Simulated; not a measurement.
Method: DFT PBE, scalar-relativistic, plane waves, PAW. All cells share a 420 eV cutoff and Γ-centred k meshes spaced at most about 0.3 Å⁻¹ (about 0.25 or finer for metals, 2π included). No spin polarisation.

All energies are static (0 K, no zero-point motion).

Compare these two cells of HfSi, each relaxed at this level.

A.

```xyz
2
Lattice="2.9944 0.0000 0.0000 0.0000 2.9944 0.0000 0.0000 0.0000 3.8689" Properties=species:S:1:pos:R:3 pbc="T T T"
Hf    1.4972    1.4972    1.9345
Si    0.0000    0.0000    0.0000
```

B.

```xyz
2
Lattice="0.0000 2.6775 2.6775 2.6775 0.0000 2.6775 2.6775 2.6775 0.0000" Properties=species:S:1:pos:R:3 pbc="T T T"
Hf    2.6775    2.6775    2.6775
Si    0.0000    0.0000    0.0000
```

Question: Which would you expect to be lower, and how large is the difference?

Answer: B is lower, by 145 meV/atom. A has the CuAu (L1_0) type, space group P4/mmm (No. 123), 17.3 Å³/atom and no gap on its mesh; B has the rock salt type, space group Fm-3m (No. 225), 19.2 Å³/atom and no gap. Counting Si atoms around Hf (those within 1.25 times the shortest such distance or 1.15 times the sum of covalent radii), A has Hf 8 and B has Hf 6. The lower one is the more open, so pressure narrows the difference. Both come from invented guesses. The lowest form computed isn't among them: it has the FeB type, space group Pnma (No. 62), 17.2 Å³/atom, is reached from a cell as deposited in COD and lies 251 meV/atom below the best shown.

Spin–orbit coupling, which can matter for Hf, is left out. Cells relaxed within their symmetry can be saddle points. Some types were kept out of the candidates beforehand, so the set may lack a known form.

Rock salt wins this comparison despite having fewer Hf–Si neighbours, probably because its six contacts are shorter, at 2.6775 Å, and strengthen the Hf d–Si p bonding. The CuAu-type cell gains coordination and density, but puts like atoms 2.9944 Å apart in square layers. That is tight for Hf–Hf, yet well beyond a normal Si–Si single bond.

Neither cell therefore contains real Si–Si bonds, which suggests why both lie far above the FeB type. That structure, the known form of HfSi, links silicon into zigzag chains inside trigonal prisms of metal. Rock salt suits HfC, where the small carbon atom fits the octahedral holes of the metal lattice, but larger silicon forces that lattice apart.

Packing alone doesn't set the order, since the CuAu type is almost as dense as the FeB type yet is the highest of the three. Rock salt's larger volume also means that moderate compression should increase its disadvantage against the FeB type, so these results give no reason to expect it as a high-pressure phase.
